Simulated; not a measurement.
Input file:

```yaml
crystal:
  lattice:
    - [-3.3106200691, 3.3106200691, 2.6766609482]
    - [3.3106200691, -3.3106200691, 2.6766609482]
    - [3.3106200691, 3.3106200691, -2.6766609482]
  atoms:
    - { symbol: Zr, position: [0.1639029162, 0.6639029162, 0.8278058323] }
    - { symbol: Zr, position: [0.6639029162, 0.8360970838, 0.5] }
    - { symbol: Zr, position: [0.8360970838, 0.3360970838, 0.1721941677] }
    - { symbol: Zr, position: [0.3360970838, 0.1639029162, 0.5] }
    - { symbol: Ni, position: [0.75, 0.75, 0.0] }
    - { symbol: Ni, position: [0.25, 0.25, 0.0] }
basis:
  ecutwfc: 420
kpoints:
  mp_grid: { grid: [10, 10, 10] }
hamiltonian:
  xc: pbe
scf:
  occupations: { method: gaussian, width: 0.1 }
output:
  forces: true
  stress: true
  eigenvalues: true
  write_density: true
  write_potential: true
  elf: true
  volumetric_format: npy
relax:
  adjacent_minimum: "off"
  f_tol: 0.01
  max_steps: 30
  cell: { stress_tol: 0.1, fix: [volume] }
```

Command:
```bash
dft run input.yaml --threads 1 --pin off --max-ram 2560MiB --backend cpu --events-out ev --progress --plain --runs-dir out
```

Level of theory: DFT PBE, scalar-relativistic, plane waves, PAW.

From the run's log, abridged (final results; tables in files aren't shown):

```
SCF 5 converged in 7 iterations: F = -28416.688318 eV  dr2 = 6.59e-14
SCF converged after 7 iterations
Free energy (F): -28416.688318 eV
Harris-Foulkes:  -28416.688318 eV  (|F-HF|=0.00e0)
Internal energy: -28416.653840 eV  (E = F + TS)
E sigma→0 (E₀):  -28416.671079 eV
Entropy (-TS):   -0.034478 eV (-5.746 meV/atom)
Fermi energy:    14.222624 eV
--- Per-component energies (eV) ---
  E_band       = -1080.875448
  E_kinetic    = 1891.698273
  E_local      = -11918.832757  (includes V_loc(G=0)·N_el)
  E_nonlocal   = 1587.668750
  E_hartree    = 4854.766416
  E_xc         = -814.475180
  E_vxc        = -979.950208  (∫ρ·V_xc dr)
  E_paw        = -15074.342741  (= ΣΔE_a)
  E_vpaw       = -1370.993504  (= ΣTr[D̂ρ^β])
  E_aug_tail   = 0.001197  (compensation charges beyond the density's cutoff)
  E_ewald      = -8943.137797
  E_smearing   = -0.034478  (= −TS)
--- Forces (eV/Å), atoms counted from 1 ---
  atom   1  Zr    -0.00059081    -0.00059081     0.00000000
  atom   2  Zr     0.00059081    -0.00059081     0.00000000
  atom   3  Zr     0.00059081     0.00059081     0.00000000
  atom   4  Zr    -0.00059081     0.00059081     0.00000000
  atom   5  Ni     0.00000000     0.00000000     0.00000000
  atom   6  Ni     0.00000000     0.00000000     0.00000000
--- Stress (GPa, compression-positive) ---
       -6.169615       0.000000       0.000000
        0.000000      -6.169615       0.000000
        0.000000       0.000000      -6.155256
  P = ⅓ Tr σ = -6.1648 GPa (-61.648 kbar)
--- Band table (eV; the first three rows and the last of 102) ---
  k-point 0: bands = ["-89.0244", "-89.0206", "-49.4645", "-49.4164", "-49.3981", "-49.3981", "-49.3938", "-49.3938", "-34.4274", "-34.3586", "-34.2937", "-34.2937", "-12.6688", "-12.5826", "-12.5826", "-12.5806", "-12.4982", "-12.4982", "-12.3786", "-12.2956", "-12.2862", "-12.1054", "-12.1054", "-12.0557", "7.8711", "10.7697", "11.0139", "11.3111", "11.3111", "11.8695", "12.1549", "12.1739", "12.2385", "12.7829", "12.7829", "12.9234", "13.4673", "13.4673", "13.4877", "14.0817", "14.0817", "14.2217", "14.3087", "14.5033", "14.5033", "14.7578", "15.8192", "15.9061", "15.9658", "16.4623", "16.4623"]
  k-point 1: bands = ["-89.0244", "-89.0206", "-49.4645", "-49.4164", "-49.3981", "-49.3981", "-49.3938", "-49.3938", "-34.4250", "-34.3587", "-34.2960", "-34.2937", "-12.6619", "-12.5965", "-12.5922", "-12.5830", "-12.4968", "-12.4752", "-12.3729", "-12.2932", "-12.2827", "-12.1211", "-12.1057", "-12.0586", "7.9603", "10.8151", "10.9577", "11.3452", "11.3474", "11.8256", "12.1496", "12.1554", "12.1679", "12.7867", "12.8092", "12.8736", "13.4043", "13.4813", "13.5263", "13.9835", "14.0765", "14.1835", "14.2995", "14.4928", "14.5121", "14.7912", "15.8446", "15.9837", "16.0449", "16.4013", "16.4163"]
  k-point 2: bands = ["-89.0244", "-89.0206", "-49.4645", "-49.4164", "-49.3982", "-49.3981", "-49.3938", "-49.3938", "-34.4184", "-34.3589", "-34.3024", "-34.2937", "-12.6408", "-12.6188", "-12.6145", "-12.5841", "-12.4909", "-12.4361", "-12.3609", "-12.3103", "-12.2505", "-12.1634", "-12.1068", "-12.0675", "8.2183", "10.8580", "10.9415", "11.3826", "11.4444", "11.7034", "11.9744", "12.1477", "12.1553", "12.6772", "12.7962", "12.8564", "13.2263", "13.4700", "13.6110", "13.8241", "14.0621", "14.1150", "14.3120", "14.4658", "14.5420", "14.8007", "15.9105", "16.2203", "16.2650", "16.2742", "16.3021"]
  k-point 101: bands = ["-89.0244", "-89.0206", "-49.4645", "-49.4164", "-49.3982", "-49.3982", "-49.3938", "-49.3938", "-34.3559", "-34.3559", "-34.3327", "-34.3286", "-12.7854", "-12.6641", "-12.5799", "-12.4646", "-12.4149", "-12.4149", "-12.3622", "-12.2510", "-12.2302", "-12.2302", "-12.1334", "-12.1334", "10.2428", "11.1994", "11.1994", "11.2969", "11.3865", "11.9024", "11.9024", "11.9455", "12.0397", "12.1088", "12.1174", "12.1930", "12.7746", "12.7746", "13.6329", "13.6329", "13.7478", "13.8218", "14.1635", "15.1392", "15.2699", "15.4369", "15.5159", "15.5159", "16.4199", "16.9323", "16.9323"]
--- Relaxed structure (4 steps of the walk, 3 accepted, 1 SCFs on fresh bases) ---
  F+E_penalty+E_count = -28416.68831782 eV   max|allowed force component| = 5.908e-4 eV/Å   (the final SCF, on the basis selected at the relaxed cell)
  cell:  # Å, volume = 117.3470 Å³
    - [-3.30331216, 3.30331216, 2.68851718]
    - [3.30331216, -3.30331216, 2.68851718]
    - [3.30331216, 3.30331216, -2.68851718]
  atoms:
    - { symbol: Zr, position: [0.16471413, 0.66471413, 0.82942826] }
    - { symbol: Zr, position: [0.66471413, 0.83528586, 0.5] }
    - { symbol: Zr, position: [0.83528586, 0.33528586, 0.17057173] }
    - { symbol: Zr, position: [0.33528586, 0.16471413, 0.5] }
    - { symbol: Ni, position: [0.75, 0.75, 0.0] }
    - { symbol: Ni, position: [0.25000000, 0.25000000, 0.0] }
```

The relaxation met its thresholds.

Spin polarisation was left out, and a magnetic state may lie lower.

Time and hardware: the PBE fixed-volume relaxation behind this (6 atoms in its input) took 2.1 min of wall time on one thread (processor not recorded). The program was a development build.
